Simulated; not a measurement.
# ZnS (Wurtzite-6H) (P6_3mc): a series of runs

Aim: see how the results for ZnS (Wurtzite-6H) move with the level of theory and the settings. Levels: LDA, RPBE+D3(BJ). Tasks: band structure, single point, equation of state.

All numbers are computed with an electronic-structure code; they aren't measurements. Logs are shortened: lines on timing, memory, paths and dates and some standing lists are left out, and cuts for length are marked.

**Experimental background.**

From a printed reference work, monograph, for a bulk crystal of ZnS at 4 K: band gap 3.911 eV (direct).

How close the calculation comes is told below.

**1. Starting point**

The structure is hexagonal, space group P6_3mc (No. 186). Conventional cell: a = 3.812 Å, b = 3.812 Å, c = 18.690 Å, α = 90.00°, β = 90.00°, γ = 120.00°. Zn (site symmetry 3m) is surrounded by 4 S at 2.33 to 2.34 Å. Around Zn (site symmetry 3m) lie 4 S at 2.33 to 2.34 Å. Around Zn (site symmetry 3m) lie 4 S at 2.33 to 2.34 Å. S (site symmetry 3m) has 4 Zn at 2.33 to 2.34 Å as nearest neighbours. S (site symmetry 3m) is surrounded by 4 Zn at 2.33 to 2.34 Å. S (site symmetry 3m) is surrounded by 4 Zn at 2.33 to 2.34 Å.

**2. Band structure, LDA**

Input file input.yaml:

```yaml
crystal:
  lattice:
    - [3.812, 0.0, 0.0]
    - [-1.906, 3.3012888392, 0.0]
    - [0.0, 0.0, 18.68999]
  atoms:
    - { symbol: Zn, position: [0.3333333333, 0.6666666667, 0.83333] }
    - { symbol: Zn, position: [0.6666666667, 0.3333333333, 0.33333] }
    - { symbol: Zn, position: [0.6666666667, 0.3333333333, 0.66667] }
    - { symbol: Zn, position: [0.3333333333, 0.6666666667, 0.16667] }
    - { symbol: Zn, position: [0.0, 0.0, 0.5] }
    - { symbol: Zn, position: [0.0, 0.0, 0.0] }
    - { symbol: S, position: [0.3333333333, 0.6666666667, 0.95833] }
    - { symbol: S, position: [0.6666666667, 0.3333333333, 0.45833] }
    - { symbol: S, position: [0.6666666667, 0.3333333333, 0.79167] }
    - { symbol: S, position: [0.3333333333, 0.6666666667, 0.29167] }
    - { symbol: S, position: [0.0, 0.0, 0.625] }
    - { symbol: S, position: [0.0, 0.0, 0.125] }
hamiltonian:
  xc: lda
  pseudopotentials: { kind: paw }
kpoints:
  mp_grid: { grid: [8, 8, 2] }
  band_path:
    path:
      - [[0.0, 0.0, 0.0], [0.5, 0.0, 0.0], [0.3333333333, 0.3333333333, 0.0], [0.0, 0.0, 0.0], [0.0, 0.0, 0.5], [0.5, 0.0, 0.5], [0.3333333333, 0.3333333333, 0.5], [0.0, 0.0, 0.5]]
      - [[0.5, 0.0, 0.5], [0.5, 0.0, 0.0]]
      - [[0.3333333333, 0.3333333333, 0.0], [0.3333333333, 0.3333333333, 0.5]]
    npoints: 10
scf:
  occupations: { method: fermi_dirac, width: 0.05 }
  n_extra_bands: 30
output:
  forces: true
  stress: true
  eigenvalues: true
  fatbands: true
```

Potentials or basis: built-in PAW.

On the command line:

```
$ dft run input.yaml --threads 2 --pin off --max-ram 5120MiB --backend cpu --events-out ev --progress --plain --runs-dir out
```

Log:

```text
Warning: RAYON_NUM_THREADS=2 ignored (pool sized by the plan → 2); use --threads N
scf.n_extra_bands = 30 over 54 filled bands (N_el = 108.0): the run solves 84 bands
Engine: dft, x86_64-unknown-linux-gnu
Pseudopotentials: kind: paw
Pseudopotential: Zn, paw, valence charge 12, recommended cutoff 420 eV (normal), Zn.paw
Pseudopotential: S, paw, valence charge 6, recommended cutoff 420 eV (normal), S.paw
Functional definition: SPW92
  exchange = slater_x
  correlation = pw_c
Crystal: 12 atoms, lattice volume = 235.204 Å³
Basis set: ecut = 420 eV, 4611 PW (Γ)
Bands: 84, of which v1, the nominal top of the filled ones, is band 54 counted from 1 (53 counted from 0)
Symmetry: 12 space group operations
Space group: P63mc (ITA 186), of the structure as read, at distance tolerance 6.2e-5 Å
k-points: 20 of 128
Non-local potential: Zn, projectors of the file, l = 0: 2, l = 1: 2, l = 2: 3, l = 3: 1
Non-local potential: S, projectors of the file, l = 0: 2, l = 1: 2, l = 2: 2
PAW form: soft (Blöchl's): semilocal exchange-correlation on the pseudo side does not see the compensation charge
PAW frozen core: Zn, regenerated for the run's functional, and the local potential with it (the file was generated under x = pbe(κ = 0.804, μ = 0.2195149727645171), c = pbe(β = 0.06672455060314922))
PAW frozen core: S, regenerated for the run's functional, and the local potential with it (the file was generated under x = pbe(κ = 0.804, μ = 0.2195149727645171), c = pbe(β = 0.06672455060314922))
PAW one-centre angular grid: Zn, 590 points (default); XC on 64 Gauss nodes
PAW one-centre angular grid: S, 110 points (default); XC on 64 Gauss nodes
Initial density: superposition of atomic densities (neutral atoms: chi_scale 0, normalization atom), corrected by the library's trained network
Initial wavefunctions: pseudopotential atomic-orbital guess
Functional: x = slater, c = lda
SCF iter   1: F=—  HF=-24704.497851 eV  |F-HF|=—  |Δ(HF+E_count)|=         —  Δρ=7.17e-3  dr2=1.16e-1  ethr=1.77e-3  ⟨swp⟩=7.6  Hψ=8137  notcnv=0  defer=141
preconditioner: auto → Resta (q_TF=auto, 2.396 Å⁻¹)  ε∞=4.8  [insulator: Δε(μ)=1.839 eV  Ē_g=12.992 eV  σ=0.050 eV  W_gap=1.00  n_scr=68 (ndim 8)  ℏωp=25.2 eV  f_vac=0.030  D(μ)=0.00/eV (n_scr^D=0)  ε∞_Penn≈4.8]
SCF iter   2: F=—  HF=-24704.466711 eV  |F-HF|=—  |Δ(HF+E_count)|=   3.11e-2  Δρ=3.17e-3  dr2=2.61e-2  ethr=1.08e-4  ⟨swp⟩=2.0  Hψ=2921  notcnv=0  defer=287
SCF iter   3: F=—  HF=-24704.461126 eV  |F-HF|=—  |Δ(HF+E_count)|=   5.58e-3  Δρ=2.06e-3  dr2=5.20e-3  ethr=2.42e-5  ⟨swp⟩=2.0  Hψ=2290  notcnv=0  defer=287
SCF iter   4: F=—  HF=-24704.458510 eV  |F-HF|=—  |Δ(HF+E_count)|=   2.62e-3  Δρ=4.67e-4  dr2=3.78e-4  ethr=4.81e-6  ⟨swp⟩=2.0  Hψ=2052  notcnv=0  defer=287
SCF iter   5: F=—  HF=-24704.458472 eV  |F-HF|=—  |Δ(HF+E_count)|=   3.83e-5  Δρ=7.83e-5  dr2=2.41e-5  ethr=3.50e-7  ⟨swp⟩=2.9  Hψ=2294  notcnv=0  defer=287
SCF iter   6: F=—  HF=-24704.458452 eV  |F-HF|=—  |Δ(HF+E_count)|=   2.02e-5  Δρ=3.65e-5  dr2=2.76e-6  ethr=2.23e-8  ⟨swp⟩=2.1  Hψ=2045  notcnv=0  defer=287
SCF iter   7: F=—  HF=-24704.458452 eV  |F-HF|=—  |Δ(HF+E_count)|=   3.26e-7  Δρ=6.86e-6  dr2=1.13e-7  ethr=2.56e-9  ⟨swp⟩=2.8  Hψ=2204  notcnv=0  defer=287
SCF iter   8: F=-24704.458452 eV  HF=-24704.458452 eV  |F-HF|=9.01e-8  |Δ(HF+E_count)|=   1.56e-8  Δρ=5.81e-6  dr2=4.80e-8  ethr=9.26e-11  ⟨swp⟩=11.6  Hψ=9104  notcnv=0
SCF 1 converged in 8 iterations: F = -24704.458452 eV  dr2 = 4.80e-8
NSCF: frozen V_eff on 93 k-points
SCF converged after 8 iterations
Free energy (F): -24704.458452 eV
Harris-Foulkes:  -24704.458452 eV  (|F-HF|=9.01e-8)
Internal energy: -24704.458452 eV  (E = F + TS)
E sigma→0 (E₀):  -24704.458452 eV
Fermi energy:    6.588136 eV
--- Per-component energies (eV) ---
  E_band       = -3.847834
  E_kinetic    = 1432.583400
  E_local      = -12256.147866  (includes V_loc(G=0)·N_el)
  E_nonlocal   = 3878.051229
  E_hartree    = 5106.204160
  E_xc         = -1390.212510
  E_vxc        = -847.131169  (∫ρ·V_xc dr)
  E_paw        = -13951.821913  (= ΣΔE_a)
  E_vpaw       = -2423.612944  (= ΣTr[D̂ρ^β])
  E_aug_tail   = -0.002228  (compensation charges beyond the density's cutoff)
  E_ewald      = -7533.374756
  E_core_change = 10.262033  (= ΣΔE_core)
  E_smearing   = -0.000000  (= −TS)
  E_closure    = -0.000000  (closes the sum)
  Σ components = -24704.458452   (vs F -24704.458452, Δ=0.00e0)
--- Forces (eV/Å), atoms counted from 1 ---
  atom   1  Zn     0.00000000    -0.00000000     0.00233829
  atom   2  Zn     0.00000000     0.00000000     0.00233829
  atom   3  Zn     0.00000000    -0.00000000     0.01175165
  atom   4  Zn     0.00000000     0.00000000     0.01175165
  atom   5  Zn     0.00000000     0.00000000    -0.00738317
  atom   6  Zn     0.00000000    -0.00000000    -0.00738317
  atom   7  S      0.00000000     0.00000000    -0.02734645
  atom   8  S      0.00000000    -0.00000000    -0.02734645
  atom   9  S      0.00000000     0.00000000    -0.00696531
  atom  10  S      0.00000000    -0.00000000    -0.00696531
  atom  11  S      0.00000000     0.00000000     0.02760801
  atom  12  S      0.00000000    -0.00000000     0.02760801
  max |Σ_I F_I| component: 6.04e-6 eV/Å
--- Stress (GPa, compression-positive) ---
       -4.128109       0.000000       0.000000
        0.000000      -4.128109       0.000000
        0.000000       0.000000      -4.068943
  P = ⅓ Tr σ = -4.1084 GPa (-41.084 kbar)
--- Band table (eV; the first three rows and the last of 20) ---
  k-point 0: bands = ["-7.5843", "-7.3778", "-7.3702", "-6.9000", "-6.8921", "-6.6184", "-0.9180", "-0.9153", "-0.9120", "-0.9120", "-0.9080", "-0.8926", "-0.8926", "-0.8739", "-0.8739", "-0.8386", "-0.8386", "-0.8242", "-0.8242", "-0.8090", "-0.8090", "-0.7643", "-0.7564", "-0.4450", "-0.4450", "-0.4411", "-0.4411", "-0.4254", "-0.4254", "-0.4204", "-0.4204", "-0.4021", "-0.4021", "-0.3922", "-0.3922", "-0.2199", "0.1667", "1.5869", "1.5961", "3.8207", "3.8383", "4.7001", "4.7001", "4.8950", "4.8950", "4.9080", "4.9080", "5.3390", "5.3390", "5.3504", "5.3504", "5.5711", "5.5955", "5.5955", "7.5053", "8.5926", "8.6398", "8.7152", "8.7475", "8.8777", "11.6998", "11.7658", "11.7658", "11.7902", "11.8695", "11.9974", "11.9974", "12.2155", "12.2155", "12.3089", "12.3089", "12.5801", "12.5801", "12.7346", "12.7346", "13.1584", "13.2862", "14.3713", "15.9673", "15.9673", "16.3339", "16.3339", "16.7633", "16.9398"]
[... 3 lines left out ...]
```

It took 87 s on 2 threads of Intel Xeon Platinum 8375C at 2.90GHz (Ice Lake), shared host; peak memory 1.2 GiB.

Results:

| Quantity | Value |
| --- | --- |
| Free energy | -24704.4585 eV |
| Pressure | -4.1 GPa |
| Largest force | 0.028 eV/Å |
| Band gap on the k mesh | 1.91 eV, direct |
| Band gap along the path | 1.91 eV, direct |

Forces on the atoms (eV/Å):
```
Zn   0.000  0.000  0.002
Zn   0.000  0.000  0.002
Zn   0.000  0.000  0.012
Zn   0.000  0.000  0.012
Zn   0.000  0.000 -0.007
Zn   0.000  0.000 -0.007
S    0.000  0.000 -0.027
S    0.000  0.000 -0.027
S    0.000  0.000 -0.007
S    0.000  0.000 -0.007
S    0.000  0.000  0.028
S    0.000  0.000  0.028
```

Levels at the corners of the path, in eV from the valence-band top:
| point | band 51 | band 52 | band 53 | band 54 | band 55 | band 56 | band 57 | band 58 |
| --- | --- | --- | --- | --- | --- | --- | --- | --- |
| Γ | -0.25 | -0.02 | 0.00 | 0.00 | 1.91 | 3.00 | 3.04 | 3.12 |
| M | -1.29 | -1.28 | -1.12 | -0.89 | 3.22 | 3.35 | 3.39 | 3.67 |
| K | -1.94 | -1.57 | -1.51 | -1.51 | 4.22 | 4.22 | 4.23 | 5.18 |
| Γ | -0.25 | -0.02 | 0.00 | 0.00 | 1.91 | 3.00 | 3.04 | 3.12 |
| A | -0.07 | -0.07 | -0.07 | -0.07 | 2.42 | 2.42 | 3.05 | 3.05 |
| L | -1.24 | -1.24 | -1.00 | -1.00 | 3.15 | 3.15 | 3.65 | 3.65 |
| H | -1.73 | -1.73 | -1.58 | -1.58 | 4.48 | 4.48 | 4.57 | 4.57 |
| A | -0.07 | -0.07 | -0.07 | -0.07 | 2.42 | 2.42 | 3.05 | 3.05 |
| L | -1.24 | -1.24 | -1.00 | -1.00 | 3.15 | 3.15 | 3.65 | 3.65 |
| M | -1.29 | -1.28 | -1.12 | -0.89 | 3.22 | 3.35 | 3.39 | 3.67 |
| K | -1.94 | -1.57 | -1.51 | -1.51 | 4.22 | 4.22 | 4.23 | 5.18 |
| H | -1.73 | -1.73 | -1.58 | -1.58 | 4.48 | 4.48 | 4.57 | 4.57 |

Caveat: the cell's inner coordinates are idealised or old, which leaves forces on the atoms; the PAW data sets come from PBE, with cores solved anew for the run's functional, which leaves a small shift of forces and pressure.

**3. Single point, RPBE+D3(BJ), 18.42 Å³/atom (volume scaled by 0.94)**

input.yaml, as its differences from that of step 2:

```diff
@@ -2,5 +2,5 @@
   lattice:
-    - [3.812, 0.0, 0.0]
-    - [-1.906, 3.3012888392, 0.0]
-    - [0.0, 0.0, 18.68999]
+    - [3.7341822464, 0.0, 0.0]
+    - [-1.8670911232, 3.2338966877, 0.0]
+    - [0.0, 0.0, 18.308454576]
   atoms:
@@ -19,15 +19,9 @@
 hamiltonian:
-  xc: lda
+  xc: rpbe
   pseudopotentials: { kind: paw }
+  dispersion: d3bj
 kpoints:
   mp_grid: { grid: [8, 8, 2] }
-  band_path:
-    path:
-      - [[0.0, 0.0, 0.0], [0.5, 0.0, 0.0], [0.3333333333, 0.3333333333, 0.0], [0.0, 0.0, 0.0], [0.0, 0.0, 0.5], [0.5, 0.0, 0.5], [0.3333333333, 0.3333333333, 0.5], [0.0, 0.0, 0.5]]
-      - [[0.5, 0.0, 0.5], [0.5, 0.0, 0.0]]
-      - [[0.3333333333, 0.3333333333, 0.0], [0.3333333333, 0.3333333333, 0.5]]
-    npoints: 10
 scf:
   occupations: { method: fermi_dirac, width: 0.05 }
-  n_extra_bands: 30
 output:
@@ -36,2 +30 @@
   eigenvalues: true
-  fatbands: true
```

Potentials or basis: built-in PAW.

On the command line:

```
$ dft run input.yaml --threads 2 --pin off --max-ram 5120MiB --backend cpu --events-out ev --progress --plain --runs-dir out
```

It took 13 s on 2 threads of Intel Xeon Platinum 8375C at 2.90GHz (Ice Lake), shared host; peak memory 0.61 GiB.

It converged, with:

| Quantity | Value |
| --- | --- |
| Free energy | -25403.3195 eV |
| Pressure | -1.3 GPa |
| Largest force | 0.022 eV/Å |
| Band gap on the k mesh | 2.61 eV, direct |

Caveat: the cell's inner coordinates are idealised or old, which leaves forces on the atoms; the PAW data sets come from PBE, with cores solved anew for the run's functional, which leaves a small shift of forces and pressure.

**4. Single point, RPBE+D3(BJ), 18.82 Å³/atom (volume scaled by 0.96)**

input.yaml, as its differences from that of step 3:

```diff
@@ -2,5 +2,5 @@
   lattice:
-    - [3.7341822464, 0.0, 0.0]
-    - [-1.8670911232, 3.2338966877, 0.0]
-    - [0.0, 0.0, 18.308454576]
+    - [3.7604801709, 0.0, 0.0]
+    - [-1.8802400855, 3.2566713584, 0.0]
+    - [0.0, 0.0, 18.4373916028]
   atoms:
@@ -30 +30,5 @@
   eigenvalues: true
+  write_density: true
+  write_potential: true
+  elf: true
+  volumetric_format: npy
```

On the command line:

```
$ dft run input.yaml --threads 2 --pin off --max-ram 5120MiB --backend cpu --events-out ev --progress --plain --runs-dir out
```

It took 16 s on 2 threads of Intel Xeon Platinum 8375C at 2.90GHz (Ice Lake), shared host; peak memory 0.64 GiB.

The run converged. Its results:

* Free energy: -25403.2564 eV
* Pressure: -2.9 GPa
* Largest force: 0.022 eV/Å
* Band gap on the k mesh: 2.51 eV, direct

Caveat: the cell's inner coordinates are idealised or old, which leaves forces on the atoms; the PAW data sets come from PBE, with cores solved anew for the run's functional, which leaves a small shift of forces and pressure.

**5. Single point, RPBE+D3(BJ), 19.21 Å³/atom (volume scaled by 0.98)**

input.yaml, as its differences from that of step 4:

```diff
@@ -2,5 +2,5 @@
   lattice:
-    - [3.7604801709, 0.0, 0.0]
-    - [-1.8802400855, 3.2566713584, 0.0]
-    - [0.0, 0.0, 18.4373916028]
+    - [3.7864153365, 0.0, 0.0]
+    - [-1.8932076683, 3.2791318707, 0.0]
+    - [0.0, 0.0, 18.5645500459]
   atoms:
@@ -30,5 +30 @@
   eigenvalues: true
-  write_density: true
-  write_potential: true
-  elf: true
-  volumetric_format: npy
```

On the command line:

```
$ dft run input.yaml --threads 2 --pin off --max-ram 5120MiB --backend cpu --events-out ev --progress --plain --runs-dir out
```

It took 13 s on 2 threads of Intel Xeon Platinum 8375C at 2.90GHz (Ice Lake), shared host; peak memory 0.64 GiB.

It converged, with:

```
Free energy            : -25403.1492 eV
Pressure               : -4.3 GPa
Largest force          : 0.023 eV/Å
Band gap on the k mesh : 2.42 eV, direct
```

Caveat: the cell's inner coordinates are idealised or old, which leaves forces on the atoms; the PAW data sets come from PBE, with cores solved anew for the run's functional, which leaves a small shift of forces and pressure.

**6. Single point, RPBE+D3(BJ), 19.60 Å³/atom**

input.yaml, as its differences from that of step 5:

```diff
@@ -2,5 +2,5 @@
   lattice:
-    - [3.7864153365, 0.0, 0.0]
-    - [-1.8932076683, 3.2791318707, 0.0]
-    - [0.0, 0.0, 18.5645500459]
+    - [3.812, 0.0, 0.0]
+    - [-1.906, 3.3012888392, 0.0]
+    - [0.0, 0.0, 18.68999]
   atoms:
```

Potentials or basis: built-in PAW.

On the command line:

```
$ dft run input.yaml --threads 2 --pin off --max-ram 5120MiB --backend cpu --events-out ev --progress --plain --runs-dir out
```

It took 14 s on 2 threads of Intel Xeon Platinum 8375C at 2.90GHz (Ice Lake), shared host; peak memory 0.64 GiB.

Results (log left out):

| Item | Value |
| --- | --- |
| Free energy | -25403.0027 eV |
| Pressure | -5.6 GPa |
| Largest force | 0.023 eV/Å |
| Band gap on the k mesh | 2.33 eV, direct |

Caveat: the cell's inner coordinates are idealised or old, which leaves forces on the atoms; the PAW data sets come from PBE, with cores solved anew for the run's functional, which leaves a small shift of forces and pressure.

**7. Single point, RPBE+D3(BJ), 19.99 Å³/atom (volume scaled by 1.02)**

input.yaml, as its differences from that of step 6:

```diff
@@ -2,5 +2,5 @@
   lattice:
-    - [3.812, 0.0, 0.0]
-    - [-1.906, 3.3012888392, 0.0]
-    - [0.0, 0.0, 18.68999]
+    - [3.8372457688, 0.0, 0.0]
+    - [-1.9186228844, 3.3231523164, 0.0]
+    - [0.0, 0.0, 18.8137683755]
   atoms:
```

On the command line:

```
$ dft run input.yaml --threads 2 --pin off --max-ram 5120MiB --backend cpu --events-out ev --progress --plain --runs-dir out
```

Wall time 13 s (2 threads of Intel Xeon Platinum 8375C at 2.90GHz (Ice Lake), shared host); peak memory 0.64 GiB.

The run converged. Its results:

| Item | Value |
| --- | --- |
| Free energy | -25402.8212 eV |
| Pressure | -6.7 GPa |
| Largest force | 0.023 eV/Å |
| Band gap on the k mesh | 2.25 eV, direct |

Caveat: the cell's inner coordinates are idealised or old, which leaves forces on the atoms; the PAW data sets come from PBE, with cores solved anew for the run's functional, which leaves a small shift of forces and pressure.

**8. Single point, RPBE+D3(BJ), 20.38 Å³/atom (volume scaled by 1.04)**

input.yaml, as its differences from that of step 7:

```diff
@@ -2,5 +2,5 @@
   lattice:
-    - [3.8372457688, 0.0, 0.0]
-    - [-1.9186228844, 3.3231523164, 0.0]
-    - [0.0, 0.0, 18.8137683755]
+    - [3.8621636474, 0.0, 0.0]
+    - [-1.9310818237, 3.3447318322, 0.0]
+    - [0.0, 0.0, 18.9359391258]
   atoms:
@@ -30 +30,5 @@
   eigenvalues: true
+  write_density: true
+  write_potential: true
+  elf: true
+  volumetric_format: npy
```

On the command line:

```
$ dft run input.yaml --threads 2 --pin off --max-ram 5120MiB --backend cpu --events-out ev --progress --plain --runs-dir out
```

It took 17 s on 2 threads of Intel Xeon Platinum 8375C at 2.90GHz (Ice Lake), shared host; peak memory 0.67 GiB.

The run converged. Its results:

```
Free energy            : -25402.6083 eV
Pressure               : -7.7 GPa
Largest force          : 0.023 eV/Å
Band gap on the k mesh : 2.16 eV, direct
```

Caveat: the cell's inner coordinates are idealised or old, which leaves forces on the atoms; the PAW data sets come from PBE, with cores solved anew for the run's functional, which leaves a small shift of forces and pressure.

**9. Single point, RPBE+D3(BJ), 20.78 Å³/atom (volume scaled by 1.06)**

input.yaml, as its differences from that of step 8:

```diff
@@ -2,5 +2,5 @@
   lattice:
-    - [3.8621636474, 0.0, 0.0]
-    - [-1.9310818237, 3.3447318322, 0.0]
-    - [0.0, 0.0, 18.9359391258]
+    - [3.8867640791, 0.0, 0.0]
+    - [-1.9433820395, 3.366036431, 0.0]
+    - [0.0, 0.0, 19.0565534549]
   atoms:
@@ -30,5 +30 @@
   eigenvalues: true
-  write_density: true
-  write_potential: true
-  elf: true
-  volumetric_format: npy
```

Potentials or basis: built-in PAW.

On the command line:

```
$ dft run input.yaml --threads 2 --pin off --max-ram 5120MiB --backend cpu --events-out ev --progress --plain --runs-dir out
```

Run time: 13 s. Hardware: 2 threads of Intel Xeon Platinum 8375C at 2.90GHz (Ice Lake), shared host; peak memory 0.66 GiB.

It converged, with:

```
Free energy            : -25402.3675 eV
Pressure               : -8.6 GPa
Largest force          : 0.023 eV/Å
Band gap on the k mesh : 2.08 eV, direct
```

Caveat: the cell's inner coordinates are idealised or old, which leaves forces on the atoms; the PAW data sets come from PBE, with cores solved anew for the run's functional, which leaves a small shift of forces and pressure.

**10. Equation of state, RPBE+D3(BJ)**

No new run: the results of the series are fitted here.

Results:

```yaml
Equilibrium_volume: "18.12 Å³/atom (rough: see the caveat)"
Bulk_modulus_at_fixed_shape_and_positions: 85 GPa (rough)
```

Energy against volume, from the lowest point:
| volume (Å³/atom) | energy (meV/atom) |
| --- | --- |
| 18.424 | 0.00 |
| 18.816 | 5.26 |
| 19.208 | 14.19 |
| 19.600 | 26.40 |
| 19.992 | 41.53 |
| 20.384 | 59.27 |
| 20.776 | 79.33 |

Caveat: the potentials were made for another functional, which shifts forces and pressure; the minimum lies near or beyond the end of the volumes run; the cell was scaled at fixed shape and fractional positions, which overstates the stiffness of a crystal with free parameters, most of all of layers and chains; the cell's inner coordinates are idealised or old, which leaves forces on the atoms.

**11. Against experiment**

Step 2. A measured gap of ZnS is 3.911 eV (direct; 4 K; a printed reference work, monograph); the calculated 1.91 eV misses it by -2.00 eV. So large a miss can be the level of theory's own, or it may mean another phase, state or a wrong row. The value is that of LDA, without temperature or zero-point motion. Semilocal functionals fall short of measured gaps as a rule.
